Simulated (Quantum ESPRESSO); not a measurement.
## InTe: equation of state with rev-vdW-DF2

InTe:

```xyz
2
Lattice="0.0000 3.0800 3.0800 3.0800 0.0000 3.0800 3.0800 3.0800 0.0000" Properties=species:S:1:pos:R:3 pbc="T T T"
Te    3.0800    3.0800    3.0800
In    0.0000    0.0000    0.0000
```

* Program: Quantum ESPRESSO 7.5
* Task: equation of state
* Functional: rev-vdW-DF2
* Potentials or basis: PseudoDojo 0.4.1 SR PBE standard
* Cutoff: 1088 eV
* Density cutoff: 4354 eV
* k mesh: 7 × 7 × 7
* Occupations: fermi-dirac, width 0.05 eV
* Spin: no spin polarisation
* Mixing beta: 0.5
* Most SCF iterations: 120
* SCF threshold: 4e-10 Ry

```
Equilibrium volume                      : 30.72 Å³/atom
Bulk modulus                            : 41 GPa
Pressure derivative of the bulk modulus : 5.0
```

Energy against volume, from the lowest point:
```csv
volume (Å³/atom),energy (meV/atom)
27.465,54.96
28.049,35.38
28.634,20.60
29.218,10.11
29.802,3.46
30.387,0.21
30.971,0.00
```

All runs of the series together: 11 min on 1 thread of Arm Neoverse V1, on a shared host.

Caveat: the potentials were made for another functional, which shifts forces and pressure. Zero-point motion and thermal expansion aren't in these numbers.
